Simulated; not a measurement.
One run on VCl2O (Immm): free moments

Method: DFT, PBE, all-electron LAPW, scalar-relativistic.

Command: `dft run input.yaml --threads 2 --pin off --max-ram 6144MiB --backend cpu --events-out ev --progress --plain --runs-dir out`

```yaml
crystal:
  lattice:
    - [-1.758944, 1.82108, 6.544549]
    - [1.758944, -1.82108, 6.544549]
    - [1.758944, 1.82108, -6.544549]
  atoms:
    - { symbol: V, position: [0.5, 0.0, 0.5], spin: 2.0 }
    - { symbol: Cl, position: [0.627182, 0.627182, 0.0] }
    - { symbol: Cl, position: [0.372818, 0.372818, 0.0] }
    - { symbol: O, position: [0.0, 0.0, 0.0] }
magnetization:
  spin_polarized: true
kpoints:
  mp_grid: { grid: [8, 8, 8] }
scf:
  occupations: { method: fermi_dirac, width: 0.05 }
  lower_state_search: "off"
hamiltonian:
  xc: pbe
  pseudopotentials: { kind: all_electron, lapw: { basis_error: 0.001 } }
output:
  forces: true
  stress: true
  eigenvalues: false
  populations: true
```

Output:

```
settings of this run that can trade accuracy for cost: output.eigenvalues: false. Do not mix this run's numbers with those of runs without the same settings; the input reference describes each key
V: projections on atomic orbitals take those of the free atom 1s2 2s2 2p6 3s2 3p6 3d3 4s2, of charge +0.00 (hamiltonian.pseudopotentials.projection_atoms)
Cl: projections on atomic orbitals take those of the free atom 1s2 2s2 2p6 3s2 3p5, of charge +0.00 (hamiltonian.pseudopotentials.projection_atoms)
O: projections on atomic orbitals take those of the free atom 1s2 2s2 2p4, of charge +0.00 (hamiltonian.pseudopotentials.projection_atoms)
LAPW: plane waves up to 11.213 Å⁻¹, error target 1.0e-3 eV per atom; small_component_spin mean_spin; O in spheres of 0.838 Å, 8 of its electrons in bands, Dirac shells []; Cl in spheres of 0.983 Å, 15 of its electrons in bands, Dirac shells []; V in spheres of 0.983 Å, 21 of its electrons in bands, Dirac shells [] (how accurate: hamiltonian.pseudopotentials.lapw.basis_error, Limitations)
Engine: dft
Pseudopotentials: kind: all_electron
Pseudopotential: V, LAPW, valence charge 21, lapw/all_electron/scalar/gaussian/V, Koelling and Harmon's equation, gaussian nucleus
Pseudopotential: Cl, LAPW, valence charge 15, lapw/all_electron/scalar/gaussian/Cl, Koelling and Harmon's equation, gaussian nucleus
Pseudopotential: O, LAPW, valence charge 8, lapw/all_electron/scalar/gaussian/O, Koelling and Harmon's equation, gaussian nucleus
Functional definition: PBE
  parameter kappa = 0.804
  parameter beta = 0.06672455060314922
  exchange = pbe_x(kappa = kappa, mu = beta*pi^2/3)
  correlation = pbe_c(beta = beta)
Crystal: 4 atoms, lattice volume = 83.853 Å³
Basis set: ecut = 479.04394191430254 eV, 2003 PW (Γ), FFT grids on a1+a3, a2+a3, a3, exchange–correlation at level 2
Bands: 37, of which v1, the nominal top of the filled ones, is band 30 counted from 1 (29 counted from 0)
Symmetry: 8 space group operations
Space group: Immm (ITA 71), of the structure as read, at distance tolerance 4.4e-5 Å
Magnetic group: BNS 71.533 (UNI 631), of the structure as read, at distance tolerance 4.4e-5 Å
k-points: 95 of 512
Non-local potential: V, projectors of the file, none
Non-local potential: Cl, projectors of the file, none
Non-local potential: O, projectors of the file, none
Initial density: superposition of atomic densities (chi_scale 0.1, normalization cell, long waves kept (reshape's long-wave potential 0.40 eV rms))
Starting moments: Σ|m| = 2 μB on 1 of 4 sites
Initial wavefunctions: plane waves of lowest kinetic energy (no species holds an atomic orbital)
Functional: x = pbe(κ = 0.804, μ = 0.2195149727645171), c = pbe(β = 0.06672455060314922)
[...]
--- Per-component energies (eV) ---
  E_band       = -8668.580499
  E_kinetic    = 53398.255474
  E_xc         = -3000.480938
  E_electrostatic = -103398.223662  (all electrons and nuclei)
  E_smearing   = -0.012636  (= −TS)
  E_closure    = 0.000000  (closes the sum)
  E_atoms      = -52977.040170  (free atoms, spherical and without spin; not in F)
  Σ components = -53000.461761   (vs F -53000.461761, Δ=0.00e0)
  Basis errors (estimates in eV, not in F): energy 3.7e-4 per atom: plane waves 3.0e-4 (1.8e-4 summed), levels above the bands 1.7e-78, relativity 3.3e-7, radial functions 7.2e-5, core shells 2.0e-10; eigenvalues (radial functions only) 7.1e-6; not estimated: angular momenta, meshes, grids; target (lapw.basis_error) 1.0e-3; muffin-tin radii O 0.838 Å, Cl 0.983 Å, V 0.983 Å
--- Forces (eV/Å), atoms counted from 1 ---
  atom   1  V     -0.00000000     0.00000000     0.00000000
  atom   2  Cl    -0.00000000     0.00000000    -0.23008202
  atom   3  Cl     0.00000000     0.00000000     0.23008202
  atom   4  O     -0.00000000     0.00000000     0.00000000
  max |Σ_I F_I| component: 4.32e-29 eV/Å
--- Stress (GPa, compression-positive) ---
       -1.488243       0.000000       0.000000
        0.000000      -3.824437      -0.000000
        0.000000      -0.000000      -1.191505
  P = ⅓ Tr σ = -2.1681 GPa (-21.681 kbar)
--- Löwdin populations: 4 sites ---
  site symbol       q [e]    m [muB]
     0      V     21.8306     1.1542
     1     Cl     17.2483    -0.0161
     2     Cl     17.2483    -0.0161
     3      O      8.5604    -0.1333
  spilling = 0.001729 (of n_electrons = 65.000000)
settings of this run that can trade accuracy for cost: output.eigenvalues: false. Do not mix this run's numbers with those of runs without the same settings; the input reference describes each key
```

populations.tsv:

```
# site	symbol	l	j	q_up	q_dn
# orbitals = lowdin
# n_electrons = 65.000000
# spilling = 0.001729
# projection_atom_V: 1s2 2s2 2p6 3s2 3p6 3d3 4s2
# projection_atom_Cl: 1s2 2s2 2p6 3s2 3p5
# projection_atom_O: 1s2 2s2 2p4
0	V	0_1S	-	0.999996	0.999996
0	V	0_2S	-	0.999746	0.999757
0	V	0_3S	-	0.991190	0.991755
0	V	0_4S	-	0.243401	0.228099
0	V	1_2P	-	2.999995	2.999996
0	V	1_3P	-	2.997664	2.997781
0	V	2_3D	-	2.260411	1.120825
1	Cl	0_1S	-	0.999984	0.999983
1	Cl	0_2S	-	0.998904	0.998877
1	Cl	0_3S	-	0.954963	0.954378
1	Cl	1_2P	-	2.999899	2.999892
1	Cl	1_3P	-	2.662370	2.679054
2	Cl	0_1S	-	0.999984	0.999983
2	Cl	0_2S	-	0.998904	0.998877
2	Cl	0_3S	-	0.954963	0.954378
2	Cl	1_2P	-	2.999899	2.999892
2	Cl	1_3P	-	2.662370	2.679054
3	O	0_1S	-	0.999187	0.999179
3	O	0_2S	-	0.900389	0.902585
3	O	1_2P	-	2.313941	2.445099
```

Site moments (μB): V1 0.92, Cl2 -0.01, Cl3 -0.01, O4 -0.11. Cell moment 1.00 μB.

The magnetic group in the log treats spin as a scalar label, without spin–orbit coupling.

The runs typed with the search for lower states off end where their start leads. These are results for the start and cell typed. The real compound can order otherwise, in a larger cell, or not at all, since semilocal functionals at zero temperature often overstate magnetism.

It took 4 min on 2 threads of Arm Neoverse V1, with other jobs on the host, peak memory 1.9 GiB.
